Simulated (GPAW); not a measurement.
# ZrSe2 (P-3m1) in GPAW: further runs

One crystal, ZrSe2, is run at these levels: PBEsol, RPBE, revPBE; tasks: band structure.

Everything below comes from runs of GPAW 26.7.0. Logs are shortened: lines on timing, memory, paths and dates and some standing lists are left out, and cuts for length are marked. The log counts tension as positive stress, the text compression.

**The experiment to reproduce.**

“Stress-Tuned Optical Transitions in Layered 1T-MX2 (M= Hf, Zr, Sn; X= S, Se) Crystals”, 2022, arxiv:2210.12074 quotes, for a bulk crystal of ZrSe2: band gap 1.2 eV (indirect).

How close the calculation comes is told below.

### Step 1. Starting point

The structure is trigonal, space group P-3m1 (No. 164). Conventional cell: a = 3.798 Å, b = 3.798 Å, c = 6.192 Å, α = 90.00°, β = 90.00°, γ = 120.00°. Zr (site symmetry -3m) is surrounded by 6 Se at 2.68 Å. Around Se (site symmetry 3m) lie 3 Zr at 2.68 Å.

### Step 2. Band structure, PBEsol, spin-orbit coupling, no magnetisation

The input, run.py:

```python
import numpy as np
from ase.dft.bandgap import bandgap
from ase.io import read, write
from ase.units import Bohr, GPa
from gpaw import GPAW, PW, setup_paths
from gpaw.elf import elf_from_dft_calculation
from gpaw.spinorbit import soc_eigenstates

setup_paths.insert(0, '.')

atoms = read('ZrSe2.xyz')

calc = GPAW(mode=PW(600),
            xc='PBEsol',
            kpts={'size': (6, 6, 4), 'gamma': True},
            occupations={'name': 'fermi-dirac', 'width': 0.05},
            nbands=24,
            convergence={'density': 1e-05, 'energy': 1e-05},
            maxiter=150,
            txt='gpaw.txt')
atoms.calc = calc
energy = atoms.get_potential_energy()
forces = atoms.get_forces()
stress = atoms.get_stress()
calc.write('gs.gpw')
write('result.traj', atoms)
print(f'Energy: {energy:.6f} eV')
print('Forces (eV/A):')
print(forces.round(4))
print('Stress (GPa):', (stress / GPa).round(3))
print('Fermi level:', round(calc.get_fermi_level(), 4), 'eV')
print(f'Gap: {bandgap(calc)[0]:.4f} eV, direct: {bandgap(calc, direct=True)[0]:.4f} eV')

# fields on the real-space grid
write('density.cube', atoms, data=calc.get_pseudo_density() * Bohr**3)
write('potential.cube', atoms, data=calc.get_electrostatic_potential())
write('elf.cube', atoms, data=elf_from_dft_calculation(calc).data)

path = atoms.cell.bandpath('GMKGALHA,LM,KH', npoints=60, eps=1e-4)
bs_calc = calc.fixed_density(kpts=path, symmetry='off', nbands=39,
                             convergence={'bands': 'CBM+6.0', 'eigenstates': 1e-6}, txt='bands.txt')
bs = bs_calc.band_structure()
bs.write('bs.json')
print(f'Gap on the path: {bandgap(bs_calc)[0]:.4f} eV')

soc = soc_eigenstates(bs_calc, theta=90, phi=0)
np.savetxt('soc_bands.dat', soc.eigenvalues(), fmt='%.4f')
mesh = soc_eigenstates('gs.gpw', theta=90, phi=0)
np.savetxt('soc_mesh.dat', mesh.eigenvalues(), fmt='%.4f')
print('Fermi level with spin-orbit coupling:', round(mesh.fermi_level, 4), 'eV')
```

The input, ZrSe2.xyz:

```xyz
3
Lattice="3.7980000000 0.0000000000 0.0000000000 -1.8990000000 3.2891644836 0.0000000000 0.0000000000 0.0000000000 6.1920000000" Properties=species:S:1:pos:R:3 pbc="T T T"
Zr     0.0000000000      0.0000000000      0.0000000000
Se     1.8990000002      1.0963881611      4.6440000000
Se    -0.0000000002      2.1927763225      1.5480000000
```

Potentials or basis: PAW data sets generated in the run's folder for this functional, pw.

Started as:

```sh
$ gpaw-setup -f PBEsol Se Zr
$ OMP_NUM_THREADS=1 python run.py
```

gpaw.txt:

```text
__  _  _
 | _ |_)|_||  |
 |__||  | ||/\| - 26.7.0

Input parameters:
  mode=PW(ecut=600.0),
  convergence={'density': 1e-05, 'energy': 1e-05},
  kpts=MonkhorstPack(size=(6, 6, 4), gamma=True),
  maxiter=150,
  nbands=24,
  occupations=Occupations(name='fermi-dirac', width=0.05),
  xc=XC(name='PBEsol')

Diagonalizing LCAO Hamiltonian
Converting LCAO to pw mode

            Se

        Se

       Zr

Atoms  # Å, Bohr magnetons
|   | symbol |         x |        y |        z |    initial magnetic moments |
|---|--------|-----------|----------|----------|-----------------------------|
| 0 |     Zr |  0.000000 | 0.000000 | 0.000000 | ( 0.0000,  0.0000,  0.0000) |
| 1 |     Se |  1.899000 | 1.096388 | 4.644000 | ( 0.0000,  0.0000,  0.0000) |
| 2 |     Se | -0.000000 | 2.192776 | 1.548000 | ( 0.0000,  0.0000,  0.0000) |

Unit cell  # Å
| periodic |         x |        y |        z |  lengths |     angles |
|----------|-----------|----------|----------|----------|------------|
|      yes |  3.798000 | 0.000000 | 0.000000 | 3.798000 |  90.000000 |
|      yes | -1.899000 | 3.289164 | 0.000000 | 3.798000 |  90.000000 |
|      yes |  0.000000 | 0.000000 | 6.192000 | 6.192000 | 120.000000 |

Number of symmetries: 12
Symmetry operations  # r_c * U_cc + t_c -> r_c
|    | kind |            matrix            |
|----|------|------------------------------|
|  0 |  σ   |  1, 1, 0,  0,-1, 0,  0, 0, 1 |
|  1 |  S6  |  1, 1, 0, -1, 0, 0,  0, 0,-1 |
|  2 |  E   |  1, 0, 0,  0, 1, 0,  0, 0, 1 |
|  3 |  C2  |  1, 0, 0, -1,-1, 0,  0, 0,-1 |
|  4 |  C2  |  0, 1, 0,  1, 0, 0,  0, 0,-1 |
|  5 |  C3  |  0, 1, 0, -1,-1, 0,  0, 0, 1 |
|  6 |  S6  |  0,-1, 0,  1, 1, 0,  0, 0,-1 |
|  7 |  σ   |  0,-1, 0, -1, 0, 0,  0, 0, 1 |
|  8 |  σ   | -1, 0, 0,  1, 1, 0,  0, 0, 1 |
|  9 |  i   | -1, 0, 0,  0,-1, 0,  0, 0,-1 |
| 10 |  C3  | -1,-1, 0,  1, 0, 0,  0, 0, 1 |
| 11 |  C2  | -1,-1, 0,  0, 1, 0,  0, 0,-1 |

BZ-sampling:
  Number of BZ points: 144
  Number of IBZ points: 24

  Monkhorst-Pack size: [6, 6, 4]
  Monkhorst-Pack shift: [0.08333333333333333, 0.08333333333333333, 0.125]

K-points  # in reciprocal-cell coordinates
|     |                                coordinates |     weight |
|-----|--------------------------------------------|------------|
|   0 | (  0.00000000,   0.00000000,   0.00000000) | 0.00694444 |
|   1 | (  0.00000000,   0.00000000,   0.25000000) | 0.01388889 |
|   2 | (  0.00000000,   0.00000000,   0.50000000) | 0.00694444 |
|   3 | (  0.16666667,   0.00000000,  -0.25000000) | 0.04166667 |
|   4 | (  0.16666667,   0.00000000,   0.00000000) | 0.04166667 |
|   5 | (  0.16666667,   0.00000000,   0.25000000) | 0.04166667 |
|   6 | (  0.16666667,   0.00000000,   0.50000000) | 0.04166667 |
|   7 | (  0.33333333,  -0.16666667,   0.00000000) | 0.04166667 |
|   8 | (  0.33333333,  -0.16666667,   0.25000000) | 0.08333333 |
|   9 | (  0.33333333,  -0.16666667,   0.50000000) | 0.04166667 |
| ... |                                            |            |
|  23 | (  0.50000000,   0.50000000,   0.50000000) | 0.02083333 |

Plane wave coefficients: 2610
Cutoff: 600.0 eV

Spin-components: 1 (collinear spins)
Bands:           24
Projectors:      16
Spin-degeneracy: 2
Datatype:        complex128

Parallelization:
  kpt:    1
  domain: 1
  band:   1

Density:
  Valence electrons: 24.0
  Components: 1
  Grid points: [24 24 35]
  Charge: 0.0  # |e|

Potential:
  Grid points: [24 24 35]

species:
  Zr:
    name:    Zirconium
    Z:       40.0
    valence: 12
    core:    28
    charge:  0.0  # [|e|]
    compensation charges:
      type: gauss
      rc: 0.40  # [Å]
      lmax: 2
    cutoffs:
      filter: 2.39  # [Å]
      core: 1.59  # [Å]
    projectors
    | kind |    occ | energy [eV] | rcut [Å] |
    |------|--------|-------------|----------|
    |   4s |  2.000 |     -54.429 |    1.323 |
    |   5s |  2.000 |      -4.463 |    1.323 |
    |   4p |  6.000 |     -32.434 |    1.334 |
    |   5p |  0.000 |      -1.454 |    1.334 |
    |   4d |  2.000 |      -3.613 |    1.244 |
    |    d |        |      23.598 |    1.244 |

    Using partial waves for Zr as LCAO basis

  Se:
    name:    Selenium
    Z:       34.0
    valence: 6
    core:    28
    charge:  0.0  # [|e|]
    compensation charges:
      type: gauss
      rc: 0.27  # [Å]
      lmax: 2
    cutoffs:
      filter: 1.77  # [Å]
      core: 2.67  # [Å]
    projectors
    | kind |    occ | energy [eV] | rcut [Å] |
    |------|--------|-------------|----------|
    |   4s |  2.000 |     -17.281 |    0.847 |
    |   4p |  4.000 |      -6.511 |    1.005 |
    |    s |        |       9.930 |    0.847 |
    |    p |        |      20.700 |    1.005 |
    |    d |        |       0.000 |    0.847 |

    Using partial waves for Se as LCAO basis

Reference energy: -229954.514091  # eV

eigensolver:
  PPCG
  Converge bands: occupied
  niter=2

density mixing:
  MSR1-Mixer
  Pratt-step length: 0.05
  Maximum mixing coefficient: 0.75
  Old densities: 10
  SVD Regularization: 0.005
  Good broyden scale: 1.0
  Trust region scale: 1.0
  Backstep threshold: 4.0
  History deletion threshold: 6.0
  Fourier metric: weight=20.0, sigma=0.015

occupation numbers:
  Fermi-Dirac:
    width: 0.0500  # eV

poisson solver:
  ecut: 4800.0  # eV

xc functional:
  name: PBEsol with 2 nearest neighbor stencil

convergence criteria:
- Maximum integral of absolute [dens]ity change: 1e-05 electrons / valence electron
- Maximum [total energy] change in last 3 cyles: 1e-05 eV / valence electron
- Maximum integral of absolute [eigenst]ate change: 4e-08 eV^2 / valence electron
maximum number of iterations: 150

SCF iterations
|iter     | |      energy | eigst |  dens |
|---------|-|-------------|-------|-------|
|iter:   1| |  -20.067632 | +0.05 |       |
|iter:   2| |  -19.972418 | -1.89 | -1.12 |
|iter:   3| |  -19.656451 | -1.56 | -1.16 |
|iter:   4| |  -19.653516 | -2.42 | -1.65 |
|iter:   5| |  -19.646986 | -3.07 | -1.91 |
|iter:   6| |  -19.645014 | -3.74 | -2.15 |
|iter:   7| |  -19.645019 | -5.33 | -3.32 |
|iter:   8| |  -19.645022c| -6.46 | -3.78 |
|iter:   9| |  -19.645022c| -7.66c| -4.50 |
|iter:  10| |  -19.645022c| -8.35c| -5.42c|

Converged in 10 steps
Energy contributions relative to reference atoms: (reference = -229954.514091)

Energy contributions:
  Kinetic:          20.022492
  Coulomb:         -22.802240
  Zero:              0.297309
  External:          0.000000
  Xc:              -17.162169
  Entropy:          -0.000826
  Spinorbit:         0.000000
  ----------------------------
  Free energy:     -19.645435
  Extrapolated:    -19.645022

dipole moment: (-6.940522, -12.021337, -22.630708)  # |e|*Ang

Fermi level: 5.659
Eigenvalues  # (at kpt = [0.000, 0.000, 0.000])
| band index |      eig [eV] | occ [0-2] |
|------------|---------------|-----------|
|          0 |       -43.872 |     2.000 |
|        ... |               |           |
|          4 |        -7.711 |     2.000 |
|          5 |        -6.443 |     2.000 |
|          6 |         0.795 |     2.000 |
|          7 |         2.781 |     2.000 |
|          8 |         2.781 |     2.000 |
|          9 |         5.463 |     1.961 |
[... 8 lines left out ...]
|         18 |        10.454 |     0.000 |
|         19 |        14.404 |     0.000 |
|        ... |               |           |
|         23 |        18.397 |     0.000 |

Gap: 0.314 eV
Transition (v -> c):
  (s=0, k=0, n=11, [0.00, 0.00, 0.00]) -> (s=0, k=23, n=12, [0.50, 0.50, 0.50])
Direct/indirect transitions are different
Direct gap: 1.003 eV
Transition at: (s=0, k=0, n=11, [0.00, 0.00, 0.00])

Forces  # eV/Ang
|        x |       y |        z |
|----------|---------|----------|
|  0.00000 | 0.00000 |  0.00000 |  # Zr   0
|  0.00000 | 0.00000 | -0.05515 |  # Se   1
| -0.00000 | 0.00000 |  0.05515 |  # Se   2

Stress tensor  # eV/Ang^3
|        x |        y |        z |
|----------|----------|----------|
| 0.012065 | 0.000000 | 0.000000 |
| 0.000000 | 0.012065 | 0.000000 |
| 0.000000 | 0.000000 | 0.000470 |

# Writing to gs.gpw (mode='')
```

Wall time 93 s (1 thread of Arm Neoverse V1, shared host); peak memory 0.38 GiB.

What came out:

```
Free energy             : -19.6454 eV
Pressure                : -1.3 GPa
Largest force           : 0.055 eV/Å
Band gap on the k mesh  : 0.17 eV, indirect (least direct gap 0.85 eV)
Band gap along the path : 0.17 eV, indirect (least direct gap 0.85 eV)
```

Forces in eV/Å, atoms in the order of the input:
```
Zr   0.000  0.000  0.000
Se   0.000  0.000 -0.055
Se   0.000  0.000  0.055
```

Stress tensor (GPa, compression positive):
```
-1.93  0.00  0.00
 0.00 -1.93  0.00
 0.00  0.00 -0.08
```

Levels at the corners of the path, in eV from the valence-band top:
```
point  band 22  band 23  band 24  band 25  band 26  band 27
    Γ    -0.03     0.00     0.00     0.85     0.85     0.86
    M    -2.32    -1.49    -1.49     0.37     0.37     2.32
    K    -2.46    -1.90    -1.90     1.49     1.49     2.37
    Γ    -0.03     0.00     0.00     0.85     0.85     0.86
    A    -0.51    -0.20    -0.20     0.82     0.82     0.83
    L    -1.33    -1.01    -1.01     0.17     0.17     2.32
    H    -2.16    -2.12    -2.12     1.55     1.55     1.97
    A    -0.51    -0.20    -0.20     0.82     0.82     0.83
    L    -1.33    -1.01    -1.01     0.17     0.17     2.32
    M    -2.32    -1.49    -1.49     0.37     0.37     2.32
    K    -2.46    -1.90    -1.90     1.49     1.49     2.37
    H    -2.16    -2.12    -2.12     1.55     1.55     1.97
```

Caveat: spin-orbit coupling was added after a scalar SCF, so levels and gaps hold it while energy, forces, pressure and moments don't; this program's spin-orbit splittings come out too wide for heavy elements; this functional lacks dispersion, which binds the layers, so the pressure and a relaxed spacing across them are unreliable.

[end of part 1 of 2]
